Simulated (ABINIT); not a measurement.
# ZrSnTe (P4/nmm) in ABINIT: relaxation of cell and atoms with LDA

Aim: the relaxation of cell and atoms of ZrSnTe with LDA.

Everything below comes from runs of ABINIT 10.8.3 (patched build). Logs are shortened: lines on timing, memory, paths and dates and some standing lists are left out, and cuts for length are marked. The log counts tension as positive stress, the text compression.

### Step 1. The crystal as given

It takes space group P4/nmm (No. 129, tetragonal). The conventional cell has a = 4.097 Å, b = 4.097 Å, c = 8.786 Å, α = 90.00°, β = 90.00°, γ = 90.00°. Te (site symmetry 4mm) is surrounded by 5 Zr at 3.07 to 3.13 Å. Around Sn (site symmetry -4m2) lie 4 Sn at 2.90 Å and 4 Zr at 3.09 Å. Around Zr (site symmetry 4mm) lie 5 Te at 3.07 to 3.13 Å and 4 Sn at 3.09 Å.

The cell comes from a database or a generator and needn't be the stable form of this composition.

### Step 2. Relaxation of cell and atoms, LDA

run.abi reads:

```
pp_dirpath "./"
pseudos "Te.LDA_PW-JTH.xml, Sn.LDA_PW-JTH.xml, Zr.LDA_PW-JTH.xml"

acell 3*1.0 Angstrom
rprim
     4.0970792600     0.0000000000     0.0000000000
     0.0000000000     4.0970792600     0.0000000000
     0.0000000000     0.0000000000     8.7858365800
ntypat 3
znucl 52 50 40
natom 6
typat 1 1 2 2 3 3
xred
     0.0000000000     0.5000000000     0.3805865400
     0.5000000000     0.0000000000     0.6194134600
     0.5000000000     0.5000000000     0.0000000000
     0.0000000000     0.0000000000     0.0000000000
     0.0000000000     0.5000000000     0.7364346300
     0.5000000000     0.0000000000     0.2635653700
chkprim 0
chksymtnons 0
tolsym 1.0e-6

ecut 598.650497 eV
pawecutdg 44.0

kptopt 1
ngkpt 5 5 2
nshiftk 1
shiftk 0.0 0.0 0.0

ixc 7

nband 39
occopt 3
tsmear 0.05 eV

nstep 100
tolvrs 1.0e-9

iomode 3
prtwf 0
prtden 0
prteig 0
prtebands 0
enunit 2

ionmov 2
ntime 60
tolmxf 0.0005
optcell 2
dilatmx 1.08
ecutsm 0.5
```

Potentials or basis: JTH PAW LDA v2.0.

On the command line:

```
> mpirun --bind-to none -np 4 abinit run.abi > log 2>&1
```

run.abo:

```text
.Version 10.8.3 of ABINIT
 Symmetries : space group P4/n m m (#129); Bravais tP (primitive tetrag.)
================================================================================
 Values of the parameters that define the memory need of the present run
     intxc =       0    ionmov =       2      iscf =      17    lmnmax =      18
     lnmax =       6     mgfft =      80  mpssoang =       3    mqgrid =    5355
     natom =       6  nloc_mem =       2    nspden =       1   nspinor =       1
    nsppol =       1      nsym =      16    n1xccc =       1    ntypat =       3
    occopt =       3   xclevel =       1
       mpw =        6216          nfft =      103680          nkpt =          12
Pmy_natom=         2
 PAW method is used; the additional fine FFT grid is defined by:
   mgfftf=       108    nfftf =    270000
================================================================================
================================================================================

--------------------------------------------------------------------------------
------------- Echo of variables that govern the present computation ------------
--------------------------------------------------------------------------------
 -outvars: echo values of preprocessed input variables --------
            acell      1.8897261259E+00  1.8897261259E+00  1.8897261259E+00 Bohr
              amu      1.27600000E+02  1.18710000E+02  9.12240000E+01
          chkprim           0
      chksymtnons           0
          dilatmx      1.08000000E+00
             ecut      2.20000000E+01 Hartree
           ecutsm      5.00000000E-01 Hartree
           enunit           2
           ionmov           2
              ixc           7
         kptrlatt        5    0    0      0    5    0      0    0    2
          kptrlen      3.32056498E+01
            natom           6
            nband          39
            ngfft          36      36      80
          ngfftdg          50      50     108
             nkpt          12
            nstep         100
             nsym          16
            ntime          60
           ntypat           3
           occopt           3
          optcell           2
        pawecutdg      4.40000000E+01 Hartree
           prtden           0
        prtebands           0
           prteig           0
            prtwf           0
            rprim      4.0970792600E+00  0.0000000000E+00  0.0000000000E+00
                       0.0000000000E+00  4.0970792600E+00  0.0000000000E+00
                       0.0000000000E+00  0.0000000000E+00  8.7858365800E+00
          spgroup         129
           tolmxf      5.00000000E-04
           tolsym      1.00000000E-06
           tolvrs      1.00000000E-09
           tsmear      1.83746611E-03 Hartree
            typat      1  1  2  2  3  3
           useylm           1
           xangst      0.0000000000E+00  2.0485396300E+00  3.3437711450E+00
                       2.0485396300E+00  0.0000000000E+00  5.4420654350E+00
                       2.0485396300E+00  2.0485396300E+00  0.0000000000E+00
                       0.0000000000E+00  0.0000000000E+00  0.0000000000E+00
                       0.0000000000E+00  2.0485396300E+00  6.4701943110E+00
                       2.0485396300E+00  0.0000000000E+00  2.3156422690E+00
            xcart      0.0000000000E+00  3.8711788588E+00  6.3188116917E+00
                       3.8711788588E+00  0.0000000000E+00  1.0284013231E+01
                       3.8711788588E+00  3.8711788588E+00  0.0000000000E+00
                       0.0000000000E+00  0.0000000000E+00  0.0000000000E+00
                       0.0000000000E+00  3.8711788588E+00  1.2226895229E+01
                       3.8711788588E+00  0.0000000000E+00  4.3759296939E+00
             xred      0.0000000000E+00  5.0000000000E-01  3.8058654000E-01
                       5.0000000000E-01  0.0000000000E+00  6.1941346000E-01
                       5.0000000000E-01  5.0000000000E-01  0.0000000000E+00
                       0.0000000000E+00  0.0000000000E+00  0.0000000000E+00
                       0.0000000000E+00  5.0000000000E-01  7.3643463000E-01
                       5.0000000000E-01  0.0000000000E+00  2.6356537000E-01
            znucl       52.00000   50.00000   40.00000

================================================================================

 chkinp: Checking input parameters for consistency.

================================================================================
== DATASET  1 ==================================================================

--- !DatasetInfo
iteration_state: {dtset: 1, }
[... 976 lines left out ...]
    5      0.00000000000000     2.00576206101309     6.35001052381448
    6      2.00576206101309    -0.00000000000000     2.28514223724260

 cartesian forces (hartree/bohr) at end:
    1     -0.00000000000000    -0.00000000000000     0.00012994854240
    2     -0.00000000000000    -0.00000000000000    -0.00012994854240
    3     -0.00000000000000    -0.00000000000000    -0.00000000000000
    4     -0.00000000000000    -0.00000000000000    -0.00000000000000
    5      0.00000000000000     0.00000000000000     0.00015901742496
    6     -0.00000000000000    -0.00000000000000    -0.00015901742496
 frms,max,avg= 6.8453687E-05 1.5901742E-04   0.000E+00  0.000E+00  0.000E+00 h/b

 cartesian forces (eV/Angstrom) at end:
    1     -0.00000000000000    -0.00000000000000     0.00668222272017
    2     -0.00000000000000    -0.00000000000000    -0.00668222272017
    3     -0.00000000000000    -0.00000000000000    -0.00000000000000
    4     -0.00000000000000    -0.00000000000000    -0.00000000000000
    5      0.00000000000000     0.00000000000000     0.00817700476176
    6     -0.00000000000000    -0.00000000000000    -0.00817700476176
 frms,max,avg= 3.5200301E-03 8.1770048E-03   0.000E+00  0.000E+00  0.000E+00 e/A
 length scales=  7.580681938102  7.580681938102 16.318073773774 bohr
              =  4.011524122026  4.011524122026  8.635152761057 angstroms
 Fermi (or HOMO) energy (hartree) =   0.14387   Average Vxc (hartree)=  -0.41250
 Eigenvalues (hartree) for nkpt=  12  k points:
 kpt#   1, nband= 39, wtk=  0.02000, kpt=  0.0000  0.0000  0.0000 (reduced coord)
  -1.67790   -1.67788   -0.87303   -0.87303   -0.87303   -0.87303   -0.87216   -0.87145
  -0.66613   -0.65705   -0.65097   -0.64766   -0.64766   -0.63948   -0.63948   -0.63860
  -0.63666   -0.62975   -0.35244   -0.28431   -0.26514   -0.03547   -0.02988    0.01556
   0.01556    0.01694    0.04550    0.04550    0.06995    0.10165    0.10165    0.12475
   0.14380    0.14753    0.16619    0.17011    0.17662    0.17662    0.24001
      occupation numbers for kpt#   1
   2.00000    2.00000    2.00000    2.00000    2.00000    2.00000    2.00000    2.00000
   2.00000    2.00000    2.00000    2.00000    2.00000    2.00000    2.00000    2.00000
   2.00000    2.00000    2.00000    2.00000    2.00000    2.00000    2.00000    2.00000
   2.00000    2.00000    2.00000    2.00000    2.00000    2.00000    2.00000    1.99994
   1.01890    0.24012    0.00001    0.00000    0.00000    0.00000    0.00000
 prteigrs : prtvol=0 or 1, do not print more k-points.

 Fermi (or HOMO) energy (eV) =   3.91500   Average Vxc (eV)= -11.22462
 Eigenvalues (   eV  ) for nkpt=  12  k points:
 kpt#   1, nband= 39, wtk=  0.02000, kpt=  0.0000  0.0000  0.0000 (reduced coord)
 -45.65802  -45.65756  -23.75643  -23.75643  -23.75628  -23.75628  -23.73263  -23.71328
 -18.12634  -17.87937  -17.71380  -17.62367  -17.62367  -17.40110  -17.40110  -17.37713
 -17.32435  -17.13644   -9.59048   -7.73660   -7.21479   -0.96505   -0.81320    0.42344
   0.42344    0.46102    1.23817    1.23817    1.90339    2.76598    2.76598    3.39452
   3.91311    4.01459    4.52216    4.62881    4.80601    4.80601    6.53103
 prteigrs : prtvol=0 or 1, do not print more k-points.

--- !EnergyTerms
iteration_state     : {dtset: 1, itime: 7, icycle: 1, }
comment             : Components of total free energy in Hartree
kinetic             :  5.27871672858437E+01
hartree             :  8.67507200602171E+01
xc                  : -3.53978383212858E+01
Ewald energy        : -1.73599647846235E+02
psp_core            :  2.03612650812924E+01
local_psp           : -2.53803461347014E+02
PAW spherical_terms :  5.07719453998513E+01
internal            : -2.52129849687330E+02
'-kT*entropy'       : -7.14897771789357E-04
total_energy        : -2.52130564585102E+02
total_energy_eV     : -6.86082217734246E+03
...

--- !EnergyTermsDC
iteration_state     : {dtset: 1, itime: 7, icycle: 1, }
comment             : '"Double-counting" decomposition of free energy'
band_energy         : -3.13884386656159E+01
Ewald energy        : -1.73599647846235E+02
psp_core            :  2.03612650812924E+01
xc_dc               : -9.13615033879322E+01
PAW spherical_terms :  2.38584823954025E+01
internal            : -2.52129842423088E+02
'-kT*entropy'       : -7.14897771789357E-04
total_energy_dc     : -2.52130557320860E+02
total_energy_dc_eV  : -6.86082197967237E+03
...

--- !EnergyTermsWithPAWCore
iteration_state     : {dtset: 1, itime: 7, icycle: 1, }
comment             : 'Components of total free energy, including PAW core contributions'
Total energy        : -3.31119920385077E+04
Total energy DC     : -3.31119920312435E+04
Total energy (eV)   : -9.01023204733681E+05
Total energy DC (eV): -9.01023204536011E+05
...

 rms coord change=  8.0594E-04   atom, delta coord (reduced):
     1       -0.000000000000      0.000000000000      0.002169563541
     2        0.000000000000      0.000000000000     -0.002169563541
     3        0.000000000000      0.000000000000     -0.000000000000
     4       -0.000000000000      0.000000000000     -0.000000000000
     5        0.000000000000      0.000000000000     -0.001067150174
     6        0.000000000000     -0.000000000000      0.001067150174

 Cartesian components of stress tensor (hartree/bohr^3)
  sigma(1 1)=  1.43776296E-06  sigma(3 2)=  0.00000000E+00
  sigma(2 2)=  1.43776296E-06  sigma(3 1)=  0.00000000E+00
  sigma(3 3)=  2.79605454E-06  sigma(2 1)=  0.00000000E+00

-Cartesian components of stress tensor (GPa)         [Pressure= -5.5621E-02 GPa]
- sigma(1 1)=  4.23004468E-02  sigma(3 2)=  0.00000000E+00
- sigma(2 2)=  4.23004468E-02  sigma(3 1)=  0.00000000E+00
- sigma(3 3)=  8.22627647E-02  sigma(2 1)=  0.00000000E+00

== END DATASET(S) ==============================================================
================================================================================

 -outvars: echo values of variables after computation  --------
            acell      7.5806819381E+00  7.5806819381E+00  1.6318073774E+01 Bohr
           etotal     -2.5213055732E+02
            fcart     -6.9374665029E-32 -4.3359165643E-32  1.2994854240E-04
                      -6.9374665029E-32 -4.3359165643E-32 -1.2994854240E-04
                      -6.9374665029E-32 -4.3359165643E-32 -2.7071951815E-30
                      -6.9374665029E-32 -4.3359165643E-32 -2.7071951815E-30
                       3.4687332515E-31  2.1679582822E-31  1.5901742496E-04
                      -6.9374665029E-32 -4.3359165643E-32 -1.5901742496E-04
           strten      1.4377629624E-06  1.4377629624E-06  2.7960545424E-06
                       0.0000000000E+00  0.0000000000E+00  0.0000000000E+00
           xangst     -2.6423123962E-31  2.0057620610E+00  3.3051574243E+00
                       2.0057620610E+00  5.1195265324E-32  5.3299953368E+00
                       2.0057620610E+00  2.0057620610E+00 -3.0386418681E-19
                      -3.0192780468E-31  1.8072336742E-31 -3.0386418682E-19
                       5.1959729221E-31  2.0057620610E+00  6.3500105238E+00
                       2.0057620610E+00 -8.4062619490E-31  2.2851422372E+00
             xred     -6.5868042067E-32  5.0000000000E-01  3.8275610354E-01
                       5.0000000000E-01  1.2762048480E-32  6.1724389646E-01
                       5.0000000000E-01  5.0000000000E-01 -3.5189208022E-20
                      -7.5265110091E-32  4.5051048410E-32 -3.5189208023E-20
                       1.2952615425E-31  5.0000000000E-01  7.3536747983E-01
                       5.0000000000E-01 -2.0955282066E-31  2.6463252017E-01
 Calculation completed.
```

It took 3.5 min on 4 MPI ranks of Arm Neoverse V2, shared host; peak memory 0.6 GiB.

What came out:

- Free energy: -6860.8220 eV
- Relaxed volume: 23.16 Å³/atom
- Relaxed cell: a = 4.012 Å, b = 4.012 Å, c = 8.635 Å, α = 90.00°, β = 90.00°, γ = 90.00°
- Space group after relaxing (to 0.05 Å): P4/nmm (No. 129)
- Energy gained by relaxing: 24.9 meV/atom
- Ionic steps: 7
- Pressure after relaxing: -0.1 GPa
- Largest force after relaxing: 0.008 eV/Å
- Band gap on the k mesh: none (metal or under the smearing width)
- Valence electrons inside the program's atomic spheres: Te 3.21; Sn 12.18; Zr 9.02

Forces in eV/Å, atoms in the order of the input:
```
Te   0.000  0.000  0.007
Te   0.000  0.000 -0.007
Sn   0.000  0.000  0.000
Sn   0.000  0.000  0.000
Zr   0.000  0.000  0.008
Zr   0.000  0.000 -0.008
```

Step by step:
```tsv
step	energy change (eV)	largest force (eV/Å)	pressure (GPa)	volume (Å³)
1	0.0000	0.1010	-5.14	147.48
2	-0.0659	0.1107	-3.92	145.17
3	-0.1462	0.1283	0.44	138.33
4	-0.1474	0.1162	0.01	138.91
5	-0.1478	0.1014	-0.06	139.01
6	-0.1491	0.0245	-0.14	139.09
7	-0.1493	0.0082	-0.06	138.96
```

Final structure:
```
Te Sn Zr
1.0
     4.01152    0.00000    0.00000
     0.00000    4.01152    0.00000
     0.00000    0.00000    8.63515
Te Sn Zr
2 2 2
Direct
  0.00000 0.50000 0.38276
  0.50000 0.00000 0.61724
  0.50000 0.50000 0.00000
  0.00000 0.00000 0.00000
  0.00000 0.50000 0.73537
  0.50000 0.00000 0.26463
```

Levels at points of the mesh, in eV from the Fermi level:
```csv
k point,band 28,band 29,band 30,band 31,band 32,band 33,band 34,band 35,band 36,band 37
"(0.00, 0.00, 0.00)",-2.68,-2.01,-1.15,-1.15,-0.52,0.00,0.10,0.61,0.71,0.89
"(0.00, 0.00, 0.50)",-2.60,-2.42,-2.25,-1.11,-1.11,0.48,0.49,0.60,0.72,1.18
```
